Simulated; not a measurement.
Input of a run:

Contents of input.yaml:

```yaml
crystal:
  lattice:
    - [1.540698181, 0.8895225095, 4.8137698526]
    - [-1.540698181, 0.8895225095, 4.8137698526]
    - [0.0, -1.7790450191, 4.8137698526]
  atoms:
    - { symbol: Ti, position: [0.75450217, 0.75450217, 0.75450217] }
    - { symbol: Ti, position: [0.24549783, 0.24549783, 0.24549783] }
    - { symbol: C, position: [0.5, 0.5, 0.5] }
kpoints:
  mp_grid: { grid: [10, 10, 10] }
scf:
  occupations: { method: fermi_dirac, width: 0.05 }
hamiltonian:
  xc: pbesol
  pseudopotentials: { kind: all_electron, lapw: { basis_error: 0.002 } }
output:
  forces: true
  stress: true
relax:
  f_tol: 0.005
  max_steps: 60
  cell: { p_target: 30 }
```

Potentials or basis: all-electron LAPW, scalar-relativistic.

Command:

```console
$ dft run input.yaml --threads 2 --pin off --max-ram 8192MiB --backend cpu --events-out ev --progress --plain --runs-dir out
```

Task: Predict the space group after relaxing (to 0.05 Å).

Result: R-3m (No. 166).

Task: Estimate the relaxed cell.

Result: a = 4.776 Å, b = 4.776 Å, c = 4.776 Å, α = 35.69°, β = 35.69°, γ = 35.69°.

Task: Estimate the relaxed volume.

Result: 11.05 Å³/atom.

Step by step:
```
step  energy change (eV)  largest force (eV/Å)  volume (Å³)
   1              0.0000                0.1875        39.58
   2              0.1976                0.2870        34.66
   3              0.5022                0.0868        32.75
   4              0.4159                0.1481        33.19
   5              0.4238                0.0031        33.15
   6              0.4237                0.0002        33.15
   7              0.4236                0.0002        33.15
```

Caveat: the volume moved by over 15 %.

The PBEsol cell relaxation behind this (3 atoms in its input) took 64 s of wall time on 2 threads of Arm Neoverse V2, with a peak memory of 0.56 GiB. The host was shared with other jobs. The program was a development build.
